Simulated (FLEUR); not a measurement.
# KCoF3 (Pm-3m) in FLEUR: single point with PBE

Aim: the single point of KCoF3 with PBE.

Program: FLEUR MaX-R8.1 (later development tree). These are calculated values, not measurements. Logs are shortened: lines on timing, memory, paths and dates and some standing lists are left out, and cuts for length are marked.

## (1) The crystal as given

Symmetry: Pm-3m, No. 221, cubic system. The conventional cell has a = 4.071 Å, b = 4.071 Å, c = 4.071 Å, α = 90.00°, β = 90.00°, γ = 90.00°. Around Co (site symmetry m-3m) lie 6 F at 2.04 Å. K (site symmetry m-3m) is surrounded by 12 F at 2.88 Å. F (site symmetry 4/mmm) is surrounded by 2 Co at 2.04 Å.

## (2) Single point, PBE, collinear spin, ferromagnetic start

The input, inp.xml:

```xml
<?xml version="1.0" encoding="UTF-8" standalone="no"?>
<fleurInput fleurInputVersion="0.39">
   <comment>
      KCoF3                                                                                               
   </comment>
   <calculationSetup>
      <cutoffs Kmax="5.0" Gmax="15.5" GmaxXC="15.5" numbands="0"/>
      <scfLoop itmax="60" minDistance="0.00001" maxIterBroyd="15" imix="Anderson" alpha="0.05" precondParam="0.0" spinf="2.0" sdNocoIR="T"/>
      <coreElectrons ctail="T" frcor="F" kcrel="0" coretail_lmax="0"/>
      <xcFunctional name="pbe" relativisticCorrections="F"/>
      <magnetism jspins="2"/>
      <soc l_soc="F" theta="0.0" phi="0.0" spav="F"/>
      <expertModes spex="0" secvar="F"/>
      <geometryOptimization l_f="T" forcealpha="1.0" forcemix="BFGS" epsdisp="0.0005" epsforce="0.0002"/>
      <ldaU l_linMix="F" mixParam="0.05" spinf="1.0"/>
   </calculationSetup>
   <cell>
      <bzIntegration valenceElectrons="47.0" mode="hist" fermiSmearingEnergy="0.00183747">
         <kPointListSelection listName="default-1"/>
         <!-- k-points included here -->
         <xi:include xmlns:xi="http://www.w3.org/2001/XInclude" href="kpts.xml"> </xi:include>
      </bzIntegration>
      <!-- symmetry operations included here -->
      <xi:include xmlns:xi="http://www.w3.org/2001/XInclude" href="sym.xml"> </xi:include>
      <bulkLattice scale="1.0">
         <bravaisMatrix>
            <row-1>    7.6930750532465995     0.0000000000000000     0.0000000000000000</row-1>
            <row-2>    0.0000000000000000     7.6930750532465995     0.0000000000000000</row-2>
            <row-3>    0.0000000000000000     0.0000000000000000     7.6930750532465995</row-3>
         </bravaisMatrix>
      </bulkLattice>
   </cell>
   <atomSpecies>
      <species name="Cobalt (Co3.500" element="Co" atomicNumber="27">
         <mtSphere radius="1.96" gridPoints="669" logIncrement="0.018"/>
[... 31 lines left out ...]
         <atomicCutoffs lmax="8" lnonsphr="8"/>
         <electronConfig flipSpins="F">
            <coreConfig>(1s1/2)</coreConfig>
            <valenceConfig>(2s1/2) (2p1/2) (2p3/2)</valenceConfig>
            <stateOccupation state="(2p1/2)" spinUp="0.833333" spinDown="0.833333"/>
            <stateOccupation state="(2p3/2)" spinUp="1.666667" spinDown="1.666667"/>
         </electronConfig>
         <energyParameters s="2" p="2" d="3" f="4"/>
         <lo type="SCLO" l="0" n="2" eDeriv="2"/>
         <lo type="SCLO" l="1" n="2" eDeriv="2"/>
         <lo type="SCLO" l="2" n="3" eDeriv="2"/>
      </species>
   </atomSpecies>
   <atomGroups>
      <atomGroup species="Cobalt (Co3.500">
         <relPos label="                   1">1.000/2.000 1.000/2.000 1.000/2.000</relPos>
         <force calculate="T" relaxXYZ="TTT"/>
      </atomGroup>
      <atomGroup species="Potassium (K)">
         <relPos label="                   2">.0000000000 .0000000000 .0000000000</relPos>
         <force calculate="T" relaxXYZ="TTT"/>
      </atomGroup>
      <atomGroup species="Fluorine (F)">
         <relPos label="                   3">1.000/2.000 1.000/2.000 .0000000000</relPos>
         <relPos label="                   4">1.000/2.000 .0000000000 1.000/2.000</relPos>
         <relPos label="                   5">.0000000000 1.000/2.000 1.000/2.000</relPos>
         <force calculate="T" relaxXYZ="TTT"/>
      </atomGroup>
   </atomGroups>
   <output dos="F" band="F" slice="F">
      <checks vchk="F" cdinf="F"/>
      <bandDOS minEnergy="-.5*Htr" maxEnergy="0.5*Htr" sigma="0.015" storeEVData="T"/>
      <vacuumDOS vacdos="F" integ="F" star="F" nstars="0" locx1="0.0" locy1="0.0" locx2="0.0" locy2="0.0" nstm="0" tworkf="0.0"/>
      <unfoldingBand unfoldBand="F" supercellX="1" supercellY="1" supercellZ="1"/>
      <plotting iplot="0" polar="F">
         <plot TwoD="T" vec1="  1.0  0.0  0.0" vec2="  0.0  1.0  0.0" vec3="  0.0  0.0  1.0" zero="  0.0  0.0  0.0" file="plot"/>
      </plotting>
      <chargeDensitySlicing numkpt="0" minEigenval="0.0" maxEigenval="0.0" nnne="0" pallst="F"/>
      <specialOutput eonly="F"/>
      <moessbauerParams electricFieldGradient="T" isomerShift="T" coreHyperfine="T" valenceHyperfine="T"/>
      <magneticCircularDichroism mcd="F" energyLo="-10.0" energyUp="0.0"/>
   </output>
  <!-- We include the file relax.xml here to enable relaxations (see documentation) -->
  <xi:include xmlns:xi="http://www.w3.org/2001/XInclude" href="relax.xml"> <xi:fallback/> </xi:include>
</fleurInput>
```

The input, crystal.txt:

```
KCoF3
&input cartesian=F /
4.0710000000  0.0000000000  0.0000000000
0.0000000000  4.0710000000  0.0000000000
0.0000000000  0.0000000000  4.0710000000
1.8897261246
1.0 1.0 1.0

5
27 0.5000000000  0.5000000000  0.5000000000 : 3.500
19 0.0000000000  0.0000000000  0.0000000000
9 0.5000000000  0.5000000000  0.0000000000
9 0.5000000000  0.0000000000  0.5000000000
9 0.0000000000  0.5000000000  0.5000000000

&kpt div1=7 div2=7 div3=7 gamma=T /
```

Potentials or basis: all-electron, FLAPW.

Started as:

```
$ inpgen -f crystal.txt -profile fastHighL
$ # inp.xml edited to the form shown
$ fleur_MPI
```

Output:

```text
Welcome to FLEUR        (www.flapw.de)
      MaX-Release 8.1          (www.max-centre.eu)

 ========== k-point set info ==========
 Selected k-point list: default-1
 k-point list type: mesh
 7 x 7 x 7
 Number of k points: 20

 ------------Calculation Setup---------------------------
 Number of MPI-tasks      :            1
 Number of PE/node        :            1
 Number of OMP-threads    :            1
 Most efficient MPI parallelization for:
           1           2           4           5          10          20
 Additional eigenvalue parallelization possible
 Number of basis functions:         1149
 Approximate size of matrices (H+S) per k-point:         0.020 GB
 --------------------------------------------------------
 Iteration:     1   Distance:      18.71377376 me/bohr^3
 Iteration:     2   Distance:      16.66368124 me/bohr^3
 Iteration:     3   Distance:       8.61455269 me/bohr^3
 Iteration:     4   Distance:       7.45569268 me/bohr^3
 Iteration:     5   Distance:       4.65923370 me/bohr^3
 Iteration:     6   Distance:       0.66716715 me/bohr^3
 Iteration:     7   Distance:       0.91013012 me/bohr^3
 Iteration:     8   Distance:       0.21653109 me/bohr^3
 Iteration:     9   Distance:       0.11168126 me/bohr^3
 Iteration:    10   Distance:       0.03675645 me/bohr^3
 Iteration:    11   Distance:       0.03629854 me/bohr^3
 Iteration:    12   Distance:       0.00864986 me/bohr^3
 Iteration:    13   Distance:       0.00803642 me/bohr^3
 Iteration:    14   Distance:       0.00122225 me/bohr^3
 Iteration:    15   Distance:       0.00081546 me/bohr^3
 Iteration:    16   Distance:       0.00070537 me/bohr^3
 Iteration:    17   Distance:       0.00026565 me/bohr^3
 Iteration:    18   Distance:       0.00013020 me/bohr^3
 Iteration:    19   Distance:       0.00003594 me/bohr^3
 Iteration:    20   Distance:       0.00000979 me/bohr^3

 ********************************************************************
 Run finished successfully
 Stop message:
   Structural relaxation: Done
 ********************************************************************
```

Run time: 10 min. Hardware: 1 thread of Arm Neoverse V2, shared host; peak memory 0.14 GiB.

Results:

```
Free energy                                           : -62462.0116 eV
Band gap on the k mesh                                : none (metal or under the smearing width)
Net moment                                            : 3.00 μB per cell
Site moments                                          : Co +2.66; K -0.00; F +0.09 μB
Valence electrons inside the program's atomic spheres : Co 14.89; K 7.85; F 5.97 (radii Co 1.96, K 2.66, F 1.5 bohr)
```

Levels at points of the mesh, in eV from the Fermi level:
Spin up:
```
           k point  band 22  band 23  band 24  band 25  band 26  band 27  band 28  band 29
(0.00, 0.00, 0.00)    -2.84    -2.66    -2.66    -2.66     2.56     6.39     6.39     8.49
```
Spin down:
```csv
k point,band 19,band 20,band 21,band 22,band 23,band 24,band 25,band 26,band 27,band 28
"(0.00, 0.00, 0.00)",-4.14,-4.14,-0.57,-0.57,-0.57,0.92,0.92,2.86,6.40,6.40
```

Core levels (eV from the Fermi level):
```tsv
atom	levels
1 Co	1s1/2 -7584.3, 2s1/2 -891.9, 2p1/2 -772.7, 2p3/2 -757.9
2 K	1s1/2 -3515.8, 2s1/2 -347.3, 2p1/2 -275.9, 2p3/2 -273.1
3 F	1s1/2 -655.1
4 F	1s1/2 -655.1
5 F	1s1/2 -655.1
```

Caveat: a cell with one magnetic atom can't hold antiferromagnetic order, which such compounds often take; semilocal functionals often make such compounds metallic where correlation or magnetic order opens a gap, which also shifts bond lengths.
